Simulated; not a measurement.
**LaSb2 (Cmce): a single-point run**

Wanted: a converged single-point run for LaSb2 (Cmce), and a check of what comes out. The structure is shown as the input types it.

Computed with an electronic-structure code (DFT PBE, scalar-relativistic, plane waves, PAW, unless a step's input says otherwise).

1 further run of the same task is left out (it didn't finish).

**1. The system as given**

It takes space group Cmce (No. 64, orthorhombic). The conventional cell has a = 5.093 Å, b = 5.002 Å, c = 14.977 Å, α = 90.00°, β = 90.00°, γ = 90.00°. La (site symmetry m) is surrounded by 9 Sb at 2.57 to 2.83 Å. Sb (site symmetry m) is surrounded by 1 Sb at 2.28 Å and 4 La at 2.57 to 2.64 Å. Sb (site symmetry 2) is surrounded by 4 Sb at 2.50 to 2.55 Å and 4 La at 2.73 to 2.80 Å.

Structure file:

```cif
data_structure
_symmetry_space_group_name_H-M 'Cmce'
_symmetry_Int_Tables_number 64
_cell_length_a 5.0932
_cell_length_b 5.0020
_cell_length_c 14.9773
_cell_angle_alpha 90.000
_cell_angle_beta 90.000
_cell_angle_gamma 90.000
_cell_volume 381.56
loop_
_atom_site_label
_atom_site_type_symbol
_atom_site_symmetry_multiplicity
_atom_site_Wyckoff_symbol
_atom_site_fract_x
_atom_site_fract_y
_atom_site_fract_z
_atom_site_occupancy
La1 La 8 f 0.50000 0.86564 0.89067 1
Sb1 Sb 8 f 0.50000 0.87034 0.56272 1
Sb2 Sb 8 e 0.75000 0.13036 0.75000 1
```

**2. The calculation**

input.yaml

```yaml
crystal:
  lattice:
    - [2.54658, -2.50099467, 0.0]
    - [2.54658, 2.50099467, 0.0]
    - [0.0, 0.0, 14.97727605]
  atoms:
    - { symbol: La, position: [0.6343607072, 0.3656392928, 0.8906709888] }
    - { symbol: La, position: [0.3656392928, 0.6343607072, 0.1093290112] }
    - { symbol: La, position: [0.8656392928, 0.1343607072, 0.3906709888] }
    - { symbol: La, position: [0.1343607072, 0.8656392928, 0.6093290112] }
    - { symbol: Sb, position: [0.6296619997, 0.3703380003, 0.5627220983] }
    - { symbol: Sb, position: [0.3703380003, 0.6296619997, 0.4372779017] }
    - { symbol: Sb, position: [0.8703380003, 0.1296619997, 0.0627220983] }
    - { symbol: Sb, position: [0.1296619997, 0.8703380003, 0.9372779017] }
    - { symbol: Sb, position: [0.6196418698, 0.8803581302, 0.75] }
    - { symbol: Sb, position: [0.8803581302, 0.6196418698, 0.25] }
    - { symbol: Sb, position: [0.3803581302, 0.1196418698, 0.25] }
    - { symbol: Sb, position: [0.1196418698, 0.3803581302, 0.75] }
basis:
  ecutwfc: 420
  ecutrho_ratio: 4
kpoints:
  mp_grid: { grid: [6, 6, 2] }
hamiltonian:
  xc: pbe
scf:
  occupations: { method: gaussian, width: 0.05 }
  max_iter: 50
output:
  forces: true
  stress: true
```

Started as:

```console
$ dft run input.yaml --threads 4 --pin off --max-ram 8192MiB --backend cpu --events-out ev --progress --plain --runs-dir out
```

**Question.** How will this run end, and is anything wrong with its input?

The run converged and reported no error. It gives a pressure of 157 GPa and a largest force of 6.6 eV/Å, which is large; a structure far from rest gives such values too, whatever the setting.

All distances are much too short, so cores begin to overlap. The shortest distance in the input is 2.28 Å, between atoms 5 (Sb) and 6 (Sb).

The cure: use the intended lattice or bond lengths.

Cost: of two timed runs behind this (inputs of 12 atoms), the shorter took 3.9 s of wall time and the longer 46 s, on 4 threads of Intel Xeon 6975P-C (Granite Rapids). Among them: PBE single point, 46 s. The hosts were shared, so the times are rough. The program was a development build.
